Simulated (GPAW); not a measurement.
# GaSb (F-43m) in GPAW: notebook

Aim: see how the results for GaSb move with the level of theory and the settings. Levels: PBE, LDA. Tasks: equation of state, band structure, dielectric tensor.

Everything below comes from runs of GPAW 26.7.0. Logs are shortened: lines on timing, memory, paths and dates and some standing lists are left out, and cuts for length are marked. The log counts tension as positive stress, the text compression.

**Experimental background.**

A printed reference work, data compilation reports, for a bulk crystal of GaSb at 4.2 K: band gap 0.811 eV (direct).

From a printed reference work, monograph, for a bulk crystal of GaSb at 300 K: high-frequency dielectric constant 14.44.

How close the calculation comes is told below.

### Step 1. Starting point

Symmetry: F-43m, No. 216, cubic system. Conventional cell: a = 6.118 Å, b = 6.118 Å, c = 6.118 Å, α = 90.00°, β = 90.00°, γ = 90.00°. Around Sb (site symmetry -43m) lie 4 Ga at 2.65 Å. Around Ga (site symmetry -43m) lie 4 Sb at 2.65 Å.

### Step 2. Equation of state, PBE

The input, run.py:

```python
from ase import Atoms
from ase.eos import EquationOfState
from ase.io import Trajectory
from ase.units import GPa
from gpaw import GPAW

atoms = Atoms(['Sb', 'Ga'],
              cell=[[0.0, 3.059, 3.059],
                    [3.059, 0.0, 3.059],
                    [3.059, 3.059, 0.0]],
              scaled_positions=[[0.75, 0.75, 0.75],
                                [0.0, 0.0, 0.0]],
              pbc=True)

traj = Trajectory('eos.traj', 'w')
volumes, energies = [], []
for x in [0.94, 0.96, 0.98, 1.0, 1.02, 1.04, 1.06]:
    a = atoms.copy()
    a.set_cell(atoms.cell * x**(1 / 3), scale_atoms=True)
    calc = GPAW(mode='lcao',
                h=0.18,
                basis='sz(dzp)',
                xc='PBE',
                kpts={'size': (6, 6, 6), 'gamma': True},
                occupations={'name': 'fermi-dirac', 'width': 0.05},
                convergence={'density': 1e-05, 'energy': 1e-05},
                maxiter=150,
                txt=f'eos-{x:.2f}.txt')
    a.calc = calc
    energies.append(a.get_potential_energy(force_consistent=True))
    volumes.append(a.get_volume())
    calc.write(f'eos-{x:.2f}.gpw')
    traj.write(a)
    print(f'{x:.2f} {volumes[-1]:10.4f} A^3 {energies[-1]:14.6f} eV', flush=True)

v0, e0, B = EquationOfState(volumes, energies, eos='birchmurnaghan').fit()
print(f'V0 = {v0:.4f} A^3, E0 = {e0:.6f} eV, B0 = {B / GPa:.2f} GPa')
```

Potentials or basis: GPAW PAW data sets (gpaw-data 1.2.1), lcao:sz(dzp).

On the command line:

```console
$ OMP_NUM_THREADS=1 python run.py
```

The log of the run:

```text
__  _  _
 | _ |_)|_||  |
 |__||  | ||/\| - 26.7.0

Input parameters:
  mode=LCAO(),
  basis={'default': 'sz(dzp)'},
  convergence={'density': 1e-05, 'energy': 1e-05},
  h=0.18,
  kpts=MonkhorstPack(size=(6, 6, 6), gamma=True),
  maxiter=150,
  occupations=Occupations(name='fermi-dirac', width=0.05),
  xc=XC(name='PBE')

                     Sb

       Ga

Atoms  # Å, Bohr magnetons
|   | symbol |        x |        y |        z |    initial magnetic moments |
|---|--------|----------|----------|----------|-----------------------------|
| 0 |     Sb | 4.494831 | 4.494831 | 4.494831 | ( 0.0000,  0.0000,  0.0000) |
| 1 |     Ga | 0.000000 | 0.000000 | 0.000000 | ( 0.0000,  0.0000,  0.0000) |

Unit cell  # Å
| periodic |        x |        y |        z |  lengths |    angles |
|----------|----------|----------|----------|----------|-----------|
|      yes | 0.000000 | 2.996554 | 2.996554 | 4.237767 | 60.000000 |
|      yes | 2.996554 | 0.000000 | 2.996554 | 4.237767 | 60.000000 |
|      yes | 2.996554 | 2.996554 | 0.000000 | 4.237767 | 60.000000 |

Number of symmetries: 24
Symmetry operations  # r_c * U_cc + t_c -> r_c
|    | kind |            matrix            |
|----|------|------------------------------|
|  0 |  E   |  1, 0, 0,  0, 1, 0,  0, 0, 1 |
|  1 |  σ   |  1, 0, 0,  0, 0, 1,  0, 1, 0 |
|  2 |  σ   |  1, 0,-1,  0, 1,-1,  0, 0,-1 |
|  3 |  C3  |  1, 0,-1,  0, 0,-1,  0, 1,-1 |
|  4 |  C3  |  1,-1, 0,  0,-1, 1,  0,-1, 0 |
|  5 |  σ   |  1,-1, 0,  0,-1, 0,  0,-1, 1 |
|  6 |  σ   |  0, 1, 0,  1, 0, 0,  0, 0, 1 |
|  7 |  C3  |  0, 1, 0,  0, 0, 1,  1, 0, 0 |
|  8 |  C2  |  0, 1,-1,  1, 0,-1,  0, 0,-1 |
|  9 |  S4  |  0, 1,-1,  0, 0,-1,  1, 0,-1 |
| 10 |  C3  |  0, 0, 1,  1, 0, 0,  0, 1, 0 |
| 11 |  σ   |  0, 0, 1,  0, 1, 0,  1, 0, 0 |
| 12 |  S4  |  0, 0,-1,  1, 0,-1,  0, 1,-1 |
| 13 |  C3  |  0, 0,-1,  0, 1,-1,  1, 0,-1 |
| 14 |  S4  |  0,-1, 1,  1,-1, 0,  0,-1, 0 |
| 15 |  C2  |  0,-1, 1,  0,-1, 0,  1,-1, 0 |
| 16 |  C3  |  0,-1, 0,  1,-1, 0,  0,-1, 1 |
| 17 |  S4  |  0,-1, 0,  0,-1, 1,  1,-1, 0 |
| 18 |  S4  | -1, 1, 0, -1, 0, 1, -1, 0, 0 |
| 19 |  C3  | -1, 1, 0, -1, 0, 0, -1, 0, 1 |
| 20 |  C3  | -1, 0, 1, -1, 1, 0, -1, 0, 0 |
| 21 |  S4  | -1, 0, 1, -1, 0, 0, -1, 1, 0 |
| 22 |  σ   | -1, 0, 0, -1, 1, 0, -1, 0, 1 |
| 23 |  C2  | -1, 0, 0, -1, 0, 1, -1, 1, 0 |

BZ-sampling:
  Number of BZ points: 216
  Number of IBZ points: 16

  Monkhorst-Pack size: [6, 6, 6]
  Monkhorst-Pack shift: [0.08333333333333333, 0.08333333333333333, 0.08333333333333333]

K-points  # in reciprocal-cell coordinates
|     |                                coordinates |     weight |
|-----|--------------------------------------------|------------|
|   0 | (  0.00000000,   0.00000000,   0.00000000) | 0.00462963 |
|   1 | (  0.16666667,   0.16666667,   0.00000000) | 0.02777778 |
|   2 | (  0.16666667,   0.16666667,   0.16666667) | 0.03703704 |
|   3 | (  0.33333333,   0.16666667,   0.16666667) | 0.05555556 |
|   4 | (  0.33333333,   0.33333333,  -0.33333333) | 0.05555556 |
|   5 | (  0.33333333,   0.33333333,   0.00000000) | 0.02777778 |
|   6 | (  0.33333333,   0.33333333,   0.16666667) | 0.11111111 |
|   7 | (  0.33333333,   0.33333333,   0.33333333) | 0.03703704 |
|   8 | (  0.50000000,   0.33333333,  -0.33333333) | 0.11111111 |
|   9 | (  0.50000000,   0.33333333,  -0.16666667) | 0.05555556 |
| ... |                                            |            |
|  15 | (  0.50000000,   0.50000000,   0.50000000) | 0.01851852 |

basis functions: 13
Spin-components: 1 (collinear spins)
Bands:           13
Projectors:      11
Spin-degeneracy: 2
Datatype:        <class 'complex'>

Density:
  Valence electrons: 18.0
  Components: 1
  Grid points: [20 20 20]
  Charge: 0.0  # |e|

Potential:
  Grid points: [20 20 20]

species:
  Sb:
    name:    Antimony
    Z:       51.0
    valence: 15
    core:    36
    charge:  0.0  # [|e|]
    compensation charges:
      type: gauss
      rc: 0.36  # [Å]
      lmax: 2
    cutoffs:
      filter: 2.23  # [Å]
      core: 2.23  # [Å]
    projectors
    | kind |    occ | energy [eV] | rcut [Å] |
    |------|--------|-------------|----------|
    |   5s |  2.000 |     -12.815 |    1.154 |
    |   5p |  3.000 |      -4.830 |    1.233 |
    |   4d | 10.000 |     -33.514 |    1.196 |
    |    s |        |      14.396 |    1.154 |
    |    p |        |      22.381 |    1.233 |
    |    d |        |      -6.303 |    1.196 |

    LCAO basis set for Sb:
      Name: sz(dzp)
      File: <dir>
      Number of radial functions: 3
      Number of spherical harmonics: 9
        l=0, rc=6.6250 Bohr: 5s-sz confined orbital
[... 78 lines left out ...]
|      yes | 2.996554 | 0.000000 | 2.996554 | 4.237767 | 60.000000 |
|      yes | 2.996554 | 2.996554 | 0.000000 | 4.237767 | 60.000000 |

Number of symmetries: 24
Symmetry operations  # r_c * U_cc + t_c -> r_c
|    | kind |            matrix            |
|----|------|------------------------------|
|  0 |  E   |  1, 0, 0,  0, 1, 0,  0, 0, 1 |
|  1 |  σ   |  1, 0, 0,  0, 0, 1,  0, 1, 0 |
|  2 |  σ   |  1, 0,-1,  0, 1,-1,  0, 0,-1 |
|  3 |  C3  |  1, 0,-1,  0, 0,-1,  0, 1,-1 |
|  4 |  C3  |  1,-1, 0,  0,-1, 1,  0,-1, 0 |
|  5 |  σ   |  1,-1, 0,  0,-1, 0,  0,-1, 1 |
|  6 |  σ   |  0, 1, 0,  1, 0, 0,  0, 0, 1 |
|  7 |  C3  |  0, 1, 0,  0, 0, 1,  1, 0, 0 |
|  8 |  C2  |  0, 1,-1,  1, 0,-1,  0, 0,-1 |
|  9 |  S4  |  0, 1,-1,  0, 0,-1,  1, 0,-1 |
| 10 |  C3  |  0, 0, 1,  1, 0, 0,  0, 1, 0 |
| 11 |  σ   |  0, 0, 1,  0, 1, 0,  1, 0, 0 |
| 12 |  S4  |  0, 0,-1,  1, 0,-1,  0, 1,-1 |
| 13 |  C3  |  0, 0,-1,  0, 1,-1,  1, 0,-1 |
| 14 |  S4  |  0,-1, 1,  1,-1, 0,  0,-1, 0 |
| 15 |  C2  |  0,-1, 1,  0,-1, 0,  1,-1, 0 |
| 16 |  C3  |  0,-1, 0,  1,-1, 0,  0,-1, 1 |
| 17 |  S4  |  0,-1, 0,  0,-1, 1,  1,-1, 0 |
| 18 |  S4  | -1, 1, 0, -1, 0, 1, -1, 0, 0 |
| 19 |  C3  | -1, 1, 0, -1, 0, 0, -1, 0, 1 |
| 20 |  C3  | -1, 0, 1, -1, 1, 0, -1, 0, 0 |
| 21 |  S4  | -1, 0, 1, -1, 0, 0, -1, 1, 0 |
| 22 |  σ   | -1, 0, 0, -1, 1, 0, -1, 0, 1 |
| 23 |  C2  | -1, 0, 0, -1, 0, 1, -1, 1, 0 |

BZ-sampling:
  Number of BZ points: 216
  Number of IBZ points: 16

  Monkhorst-Pack size: [6, 6, 6]
  Monkhorst-Pack shift: [0.08333333333333333, 0.08333333333333333, 0.08333333333333333]

K-points  # in reciprocal-cell coordinates
|     |                                coordinates |     weight |
|-----|--------------------------------------------|------------|
|   0 | (  0.00000000,   0.00000000,   0.00000000) | 0.00462963 |
|   1 | (  0.16666667,   0.16666667,   0.00000000) | 0.02777778 |
|   2 | (  0.16666667,   0.16666667,   0.16666667) | 0.03703704 |
|   3 | (  0.33333333,   0.16666667,   0.16666667) | 0.05555556 |
|   4 | (  0.33333333,   0.33333333,  -0.33333333) | 0.05555556 |
|   5 | (  0.33333333,   0.33333333,   0.00000000) | 0.02777778 |
|   6 | (  0.33333333,   0.33333333,   0.16666667) | 0.11111111 |
|   7 | (  0.33333333,   0.33333333,   0.33333333) | 0.03703704 |
|   8 | (  0.50000000,   0.33333333,  -0.33333333) | 0.11111111 |
|   9 | (  0.50000000,   0.33333333,  -0.16666667) | 0.05555556 |
| ... |                                            |            |
|  15 | (  0.50000000,   0.50000000,   0.50000000) | 0.01851852 |

basis functions: 13
Spin-components: 1 (collinear spins)
Bands:           13
Projectors:      11
Spin-degeneracy: 2
Datatype:        <class 'complex'>

Density:
  Valence electrons: 18.0
  Components: 1
  Grid points: [20 20 20]
  Charge: 0.0  # |e|

Potential:
  Grid points: [20 20 20]

species:
  Sb:
    name:    Antimony
    Z:       51.0
    valence: 15
    core:    36
    charge:  0.0  # [|e|]
    compensation charges:
      type: gauss
      rc: 0.36  # [Å]
      lmax: 2
    cutoffs:
      filter: 2.23  # [Å]
      core: 2.23  # [Å]
    projectors
    | kind |    occ | energy [eV] | rcut [Å] |
    |------|--------|-------------|----------|
    |   5s |  2.000 |     -12.815 |    1.154 |
    |   5p |  3.000 |      -4.830 |    1.233 |
    |   4d | 10.000 |     -33.514 |    1.196 |
    |    s |        |      14.396 |    1.154 |
    |    p |        |      22.381 |    1.233 |
    |    d |        |      -6.303 |    1.196 |

    LCAO basis set for Sb:
      Name: sz(dzp)
      File: <dir>
      Number of radial functions: 3
      Number of spherical harmonics: 9
        l=0, rc=6.6250 Bohr: 5s-sz confined orbital
        l=1, rc=8.6719 Bohr: 5p-sz confined orbital
        l=2, rc=3.7656 Bohr: 4d-sz confined orbital
      Number of RI-basis functions 0

  Ga:
    name:    Gallium
    Z:       31.0
    valence: 3
    core:    28
    charge:  0.0  # [|e|]
    compensation charges:
      type: gauss
      rc: 0.37  # [Å]
      lmax: 2
    cutoffs:
      filter: 2.06  # [Å]
      core: 4.17  # [Å]
    projectors
    | kind |    occ | energy [eV] | rcut [Å] |
    |------|--------|-------------|----------|
    |   4s |  2.000 |      -8.945 |    1.164 |
    |   4p |  1.000 |      -2.580 |    1.164 |
    |    s |        |      18.266 |    1.164 |
    |    p |        |      24.631 |    1.164 |
    |    d |        |       0.000 |    1.164 |

    LCAO basis set for Ga:
      Name: sz(dzp)
      File: <dir>
      Number of radial functions: 2
      Number of spherical harmonics: 4
        l=0, rc=7.2656 Bohr: 4s-sz confined orbital
        l=1, rc=10.3438 Bohr: 4p-sz confined orbital
      Number of RI-basis functions 0

Reference energy: -229166.229777  # eV

eigensolver:
  <gpaw.new.lcao.eigensolver.LCAOEigensolver object>
density mixing:
  MSR1-Mixer
  Pratt-step length: 0.05
  Maximum mixing coefficient: 0.75
  Old densities: 10
  SVD Regularization: 0.005
  Good broyden scale: 1.0
  Trust region scale: 1.0
  Backstep threshold: 4.0
  History deletion threshold: 6.0
  Fourier metric: weight=20.0, sigma=0.015

occupation numbers:
  Fermi-Dirac:
    width: 0.0500  # eV

FastPoissonSolver using
    Stencil: 12*3+1=37 point O(h^6) finite-difference Laplacian
    FFT axes: [np.int64(0), np.int64(1), np.int64(2)]
    FST axes: []

xc functional:
  name: PBE with 2 nearest neighbor stencil
interpolation: tri-quintic # 5. degree polynomial

convergence criteria:
[... 6 lines left out ...]
|iter     | |      energy | eigst |  dens |
|---------|-|-------------|-------|-------|
|iter:   1| |   -5.999585 |      c|       |
|iter:   2| |   -5.997204 |      c| -1.39 |
|iter:   3| |   -5.985810 |      c| -1.42 |
|iter:   4| |   -5.985827 |      c| -1.95 |
|iter:   5| |   -5.985828c|      c| -3.20 |
|iter:   6| |   -5.985827c|      c| -4.02 |
|iter:   7| |   -5.985827c|      c| -5.38c|

Converged in 7 steps
Energy contributions relative to reference atoms: (reference = -229166.229777)

Energy contributions:
  Kinetic:          64.484605
  Coulomb:         -58.204460
  Zero:              0.110861
  External:          0.000000
  Xc:              -12.376803
  Entropy:          -0.000062
  Spinorbit:         0.000000
  ----------------------------
  Free energy:      -5.985858
  Extrapolated:     -5.985827

dipole moment: (-10.277767, -10.277767, -10.277767)  # |e|*Ang

Fermi level: 5.707
Eigenvalues  # (at kpt = [0.000, 0.000, 0.000])
| band index |      eig [eV] | occ [0-2] |
|------------|---------------|-----------|
|          0 |       -22.929 |     2.000 |
|          1 |       -22.929 |     2.000 |
|          2 |       -22.928 |     2.000 |
|          3 |       -22.863 |     2.000 |
|          4 |       -22.863 |     2.000 |
|          5 |        -6.545 |     2.000 |
|          6 |         5.425 |     1.993 |
|          7 |         5.426 |     1.993 |
|          8 |         5.426 |     1.993 |
|          9 |         5.934 |     0.021 |
|         10 |         8.574 |     0.000 |
|         11 |         8.574 |     0.000 |
|         12 |         8.574 |     0.000 |

Gap: 0.508 eV
Transition (v -> c):
  (s=0, k=0, n=8, [0.00, 0.00, 0.00]) -> (s=0, k=0, n=9, [0.00, 0.00, 0.00])
No difference between direct/indirect transitions
# Writing to eos-0.94.gpw (mode='')
```

It took 41 s on 1 thread of Arm Neoverse V1, shared host; peak memory 0.22 GiB.

These settings aren't checked as converged: the numbers below hold their error.

What came out:

* Equilibrium volume: 31.02 Å³/atom (rough: see the caveat)
* Bulk modulus: 40 GPa (rough)

Caveat: the real-space grid adds noise to forces; the minimum lies near or beyond the end of the volumes run; the basis of atomic orbitals isn't converged, which shifts pressures, moduli and gaps.

### Step 3. Band structure, LDA, spin-orbit coupling, no magnetisation

The input, run.py:

```python
import numpy as np
from ase.dft.bandgap import bandgap
from ase.io import write
from ase.spacegroup import crystal
from ase.units import GPa
from gpaw import GPAW, PW
from gpaw.spinorbit import soc_eigenstates

# Sb 4c
# Ga 4a
atoms = crystal(['Sb', 'Ga'],
                basis=[[0.25, 0.25, 0.25],
                       [0.0, 0.0, 0.0]],
                spacegroup=216, setting=1,  # F-43m
                cellpar=[6.118, 6.118, 6.118, 90.0, 90.0, 90.0],
                primitive_cell=True)

calc = GPAW(mode=PW(600),
            xc='LDA',
            kpts={'size': (6, 6, 6), 'gamma': True},
            occupations={'name': 'fermi-dirac', 'width': 0.05},
            nbands=18,
            convergence={'density': 1e-05, 'energy': 1e-05},
            maxiter=150,
            txt='gpaw.txt')
atoms.calc = calc
energy = atoms.get_potential_energy()
forces = atoms.get_forces()
stress = atoms.get_stress()
calc.write('gs.gpw')
write('result.traj', atoms)
print(f'Energy: {energy:.6f} eV')
print('Forces (eV/A):')
print(forces.round(4))
print('Stress (GPa):', (stress / GPa).round(3))
print('Fermi level:', round(calc.get_fermi_level(), 4), 'eV')
print(f'Gap: {bandgap(calc)[0]:.4f} eV, direct: {bandgap(calc, direct=True)[0]:.4f} eV')

path = atoms.cell.bandpath('GXWKGLUWLK,UX', npoints=80, eps=1e-4)
bs_calc = calc.fixed_density(kpts=path, symmetry='off', nbands=30,
                             convergence={'bands': 'CBM+6.0', 'eigenstates': 1e-6}, txt='bands.txt')
bs = bs_calc.band_structure()
bs.write('bs.json')
print(f'Gap on the path: {bandgap(bs_calc)[0]:.4f} eV')

soc = soc_eigenstates(bs_calc, theta=90, phi=0)
np.savetxt('soc_bands.dat', soc.eigenvalues(), fmt='%.4f')
mesh = soc_eigenstates('gs.gpw', theta=90, phi=0)
np.savetxt('soc_mesh.dat', mesh.eigenvalues(), fmt='%.4f')
print('Fermi level with spin-orbit coupling:', round(mesh.fermi_level, 4), 'eV')
```

Potentials or basis: the program's PAW data sets (release 1.2.1) made for this functional, pw.

On the command line:

```console
$ OMP_NUM_THREADS=1 python run.py
```

It took 46 s on 1 thread of Arm Neoverse V1, shared host; peak memory 0.3 GiB.

It converged, with:

```yaml
Free_energy: -8.9503 eV
Pressure: -1.7 GPa
Band_gap_along_the_path: none (metal or under the smearing width)
```

Levels at the corners of the path, in eV from the Fermi level:
```
point  band 15  band 16  band 17  band 18  band 19  band 20  band 21  band 22
    Γ    -0.34    -0.34     0.05     0.05     0.05     0.05     2.43     2.43
    X    -2.93    -2.93    -2.64    -2.64     0.65     0.65     0.97     0.97
    W    -3.80    -3.43    -3.32    -3.30     3.17     3.63     4.06     4.11
    K    -3.97    -3.73    -2.41    -2.38     1.12     1.15     3.54     3.70
    Γ    -0.34    -0.34     0.05     0.05     0.05     0.05     2.43     2.43
    L    -1.61    -1.61    -1.14    -1.14     0.10     0.10     3.48     3.49
    U    -3.97    -3.73    -2.41    -2.38     1.12     1.15     3.54     3.70
    W    -3.80    -3.43    -3.32    -3.30     3.17     3.63     4.06     4.11
    L    -1.61    -1.61    -1.14    -1.14     0.10     0.10     3.48     3.49
    K    -3.97    -3.73    -2.41    -2.38     1.12     1.15     3.54     3.70
    U    -3.97    -3.73    -2.41    -2.38     1.12     1.15     3.54     3.70
    X    -2.93    -2.93    -2.64    -2.64     0.65     0.65     0.97     0.97
```

Caveat: spin-orbit coupling was added after a scalar SCF, so levels and gaps hold it while energy, forces, pressure and moments don't; this program's spin-orbit splittings come out too wide for heavy elements; this crystal is a semiconductor, whose small gap the functional closes, so the metal is an error of the method.

(Part 1 of 2 ends here.)
